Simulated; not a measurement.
Input and command of a plane-wave DFT calculation:

```yaml
crystal:
  lattice:
    - [0.0, 2.7375, 2.7375]
    - [2.7375, 0.0, 2.7375]
    - [2.7375, 2.7375, 0.0]
  atoms:
    - { symbol: H, position: [0.0, 0.0, 0.0] }
    - { symbol: Cl, position: [0.5065907565, 0.5065907565, 0.5065907565] }
basis:
  ecutwfc: 420
kpoints:
  mp_grid: { grid: [16, 16, 16] }
hamiltonian:
  xc: pbesol
scf:
  occupations: { method: gaussian, width: 0.15 }
output:
  forces: true
  stress: true
  eigenvalues: true
```

```bash
dft run input.yaml --threads 1 --pin off --max-ram 2560MiB --backend cpu --events-out ev --progress --plain --runs-dir out
```

Processor: Arm Neoverse V1, 1 thread, on a host shared with other jobs.

**Question.** Estimate time, memory and problem size.

**Answer.** About 13 s on 1 thread of Arm Neoverse V1, with other jobs on the host, peak memory 0.46 GiB. It solves 8 bands at 417 k points (the mesh reduced by symmetry) with about 821 plane waves, in 8 SCF iterations.
